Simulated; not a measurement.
## Field gradients of H2SO4 from run to run

Cell of run 1: a structure deposited in the COD.

```cif
data_H2SO4
_symmetry_space_group_name_H-M 'C2/c'
_symmetry_Int_Tables_number 15
_cell_length_a 8.1310
_cell_length_b 4.7673
_cell_length_c 8.6335
_cell_angle_alpha 90.000
_cell_angle_beta 111.081
_cell_angle_gamma 90.000
loop_
_atom_site_label
_atom_site_type_symbol
_atom_site_symmetry_multiplicity
_atom_site_Wyckoff_symbol
_atom_site_fract_x
_atom_site_fract_y
_atom_site_fract_z
H H 8 f 0.3600 0.8460 0.8740
S S 4 e 0.5000 0.5280 0.7500
O7 O 8 f 0.1680 0.9110 0.8260
O11 O 8 f 0.4770 0.7800 0.8750
```

One atom of each set is listed; the run and its k-mesh use a cell of 14 atoms with edges of 4.71, 4.71, 8.63 Å.

Relaxed positions (PBE, cell held):

H (0.3654, 0.8483, 0.8614)
S (0.5000, 0.5742, 0.7500)
O7 (0.1610, 0.9171, 0.8244)
O11 (0.4884, 0.7721, 0.8896)

All runs are DFT with the program (plane waves and PAW, scalar-relativistic unless spin–orbit coupling is named, Γ-centred meshes, Fermi–Dirac smearing where given) in this cell.

Run 1: PBE, gradients read without the response of the cores, atoms as given; 420 eV, 6×6×3 k-points, smearing 0.02 eV.
Run 2: PBE, gradients read without the response of the cores, atoms relaxed; 420 eV, 6×6×3 k-points, smearing 0.02 eV.
Run 3: r2SCAN, gradients read without the response of the cores, at the relaxed atoms; 500 eV, 6×6×3 k-points, smearing 0.02 eV.

```csv
run,S V_zz (η),O7 V_zz (η),O11 V_zz (η)
1,-8.06 (0.15),12.78 (0.18),18.64 (0.58)
2,-4.65 (0.67),13.89 (0.06),15.33 (0.84)
3,?,?,?
```

V_zz in 10²¹ V/m²; 3 of the 4 sets of like atoms are followed.

(1) Estimate the row of run 3.

Answers

(1) S: -4.99 (0.66); O7: 14.32 (0.06); O11: 15.80 (0.84). It lies nearest to run 2, from whose tensors on these sites it differs by 0.52 at most (largest principal value of the difference, on O11). Taken one at a time, the positions of the atoms (as given or relaxed) move the tensors on these sites by up to 7.52 (largest principal value of the change, on O11), the functional (r2SCAN with its higher cutoff) by 0.52 (O11).

The database positions were far from equilibrium, so the relaxed structure may not be the compound's real one. In runs 1, 3 the atoms aren't at the calculated equilibrium (largest force 9.6, 0.83 eV/Å). The cell isn't the equilibrium one in run 1 (calculated pressure 4 GPa, with larger principal stresses), and the entry's cell may itself be off. Run 1: The database positions are far from the calculated equilibrium, so these values describe the entry as written and may be far from the real compound's.

Timing: 3 timed runs behind this (inputs of 14 atoms) took 18 s to 2.1 min of wall time each, on one thread of Intel Xeon Platinum 8259CL (Skylake/Cascade Lake). Launch command: `dft run input.yaml --threads 1 --pin off --max-ram 3072MiB --backend cpu --events-out ev --progress --plain --runs-dir out`. The hosts were shared, and the program was a development build.
